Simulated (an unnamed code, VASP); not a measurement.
# Two plane-wave programs on TiO

```
Ti O
1.0
     2.78894    0.00000    0.00000
    -1.39447    2.41529    0.00000
     0.00000    0.00000    2.79379
Ti O
1 1
Direct
  0.66667 0.33333 0.00000
  0.00000 0.00000 0.50000
```

Alike in both runs: functional PBEsol; k mesh 18 × 18 × 14; occupations gaussian, width 0.1 eV; no spin polarisation.

The unnamed code relaxed the structure, and its values are those at the end. VASP's run is a single point on that final structure, the one shown.

```csv
,VASP,unnamed code
version,VASP 6.6.1,unnamed code
potentials or method,"VASP PAW PBE potentials, release 64 (Ti_sv, O)","scalar-relativistic, plane waves, PAW"
plane-wave cutoff (eV),520,420
valence electrons in the cell,18,18
```

The unnamed code gave:

- gap on the k mesh at the Fermi level (eV): none
- pressure (GPa): 0.0

**Question.** Which values does VASP return?

**Answer.** gap on the k mesh at the Fermi level (eV): none; pressure (GPa): 0.7.

A gap of «none» marks a metal or a gap that the smearing closes.

Caveats: the PAW data sets were made with another functional, which shifts forces and pressure a little (VASP); semilocal functionals often make such compounds metallic where correlation or magnetic order opens a gap, which also shifts bond lengths.

Time and hardware:

|  | unnamed code | VASP |
| --- | --- | --- |
| wall time | 110 s | not given |
| run on | 1 thread | 1 core |
| processor | Arm Neoverse V1 | Intel Xeon 6975P-C (Granite Rapids) |
| launch command | `dft run input.yaml --threads 1 --pin off --max-ram 2560MiB --backend cpu --events-out ev --progress --plain --runs-dir out` | `mpirun -np 1 vasp_std > vasp.out` |

Each run was timed once on a shared host, so it is rough. The unnamed code's time covers its whole relaxation, of 10 steps. The unnamed code was a development build.
